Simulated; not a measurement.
# YRh2: compression at zero temperature

One table from this session's results is given with a row withheld; the runs are named, their logs left out.

Computed with an electronic-structure code (DFT r2SCAN, scalar-relativistic, plane waves, PAW, unless a step's input says otherwise).

1 further run of the same task is left out (set aside as unsound or not needed).

**Starting point**

The structure is cubic, space group Fd-3m (No. 227). Conventional cell: a = 7.498 Å, b = 7.498 Å, c = 7.498 Å, α = 90.00°, β = 90.00°, γ = 90.00°. Around Y (site symmetry -43m) lie 12 Rh at 3.11 Å and 4 Y at 3.25 Å. Around Rh (site symmetry -3m) lie 6 Rh at 2.65 Å and 6 Y at 3.11 Å.

As a file:

```
CELL_PARAMETERS angstrom
0.00000 3.74913 3.74913
3.74913 0.00000 3.74913
3.74913 3.74913 0.00000
ATOMIC_POSITIONS crystal
Y 0.50000 0.50000 0.50000
Y 0.75000 0.75000 0.75000
Rh 0.12500 0.12500 0.12500
Rh 0.62500 0.12500 0.12500
Rh 0.12500 0.12500 0.62500
Rh 0.12500 0.62500 0.12500
```

It is the result of an earlier relaxation at this level (volume 17.57 Å³/atom; gap on the mesh: none (metal)).

Set-up of the first run:

input.yaml

```yaml
crystal:
  lattice:
    - [0.0, 3.7613310105, 3.7613310105]
    - [3.7613310105, 0.0, 3.7613310105]
    - [3.7613310105, 3.7613310105, 0.0]
  atoms:
    - { symbol: "Y", position: [0.5, 0.5, 0.5] }
    - { symbol: "Y", position: [0.75, 0.75, 0.75] }
    - { symbol: Rh, position: [0.125, 0.125, 0.125] }
    - { symbol: Rh, position: [0.625, 0.125, 0.125] }
    - { symbol: Rh, position: [0.125, 0.125, 0.625] }
    - { symbol: Rh, position: [0.125, 0.625, 0.125] }
basis:
  ecutwfc: 500
kpoints:
  mp_grid: { grid: [8, 8, 8] }
hamiltonian:
  xc: r2scan
scf:
  occupations: { method: gaussian, width: 0.1 }
output:
  forces: true
  stress: true
  eigenvalues: true
relax:
  adjacent_minimum: "off"
  f_tol: 0.008
  max_steps: 50
  cell: { stress_tol: 0.08, p_target: -1.0 }
```

The run is started by

```console
$ dft run input.yaml --threads 1 --pin off --max-ram 2560MiB --backend cpu --events-out ev --progress --plain --runs-dir out
```

Among the steps run: -1 GPa; Relaxing at 1 GPa; Target pressure 4 GPa; Target pressure 12 GPa; 25 GPa; Target pressure 50 GPa; Relaxing at 90 GPa.

One of the session's tables, all rows but one given; the rest of the session is left out.

It belongs to the step «Volume, cell and gap against pressure». Lengths are those of the vectors of the cell that was run:

| P (GPa) | V (Å³/atom) | a (Å) | b (Å) | c (Å) | ΔH (eV/atom) |
| --- | --- | --- | --- | --- | --- |
| -1 | 17.67 | 5.313 | 5.313 | 5.313 | -0.110 |
| 0 | 17.57 | 5.302 | 5.302 | 5.302 | 0.000 |
| 1 | 17.46 | 5.292 | 5.292 | 5.292 | 0.109 |
| 4 | 17.16 | 5.261 | 5.261 | 5.261 | 0.433 |
| 12 | 16.50 | 5.193 | 5.193 | 5.193 | 1.273 |
| 25 | ? | ? | ? | ? | ? |
| 50 | 14.47 | 4.970 | 4.970 | 4.970 | 4.921 |
| 90 | 13.21 | 4.821 | 4.821 | 4.821 | 8.364 |

Estimate the missing values for P (GPa) = 25.

Worked estimate for «V (Å³/atom)». A straight line through the neighbours (12, 16.50) and (50, 14.47) gives 16.50 + (14.47 − 16.50) × (25 − 12) / (50 − 12) = 15.81; a parabola fitted to 4 rows on both sides gives 15.73.

**Answer.** V (Å³/atom): 15.65; a (Å): 5.102; b (Å): 5.102; c (Å): 5.102; ΔH (eV/atom): 2.576. In «V (Å³/atom)» the line misses by +0.16 and the parabola by +0.08.

ΔH is E + PV over the energy at zero pressure; a, b and c are the vectors of the computed cell. 

Limits of these values: Other structures may take over in this range; these runs cannot find them.

Cost: 8 timed runs behind this (inputs of 6 atoms) took 45 s to 2.3 min of wall time each (median 90 s), on one thread of Arm Neoverse V1. Of these: r2SCAN cell relaxation, 93 s. The hosts were shared with other jobs. The program was a development build.
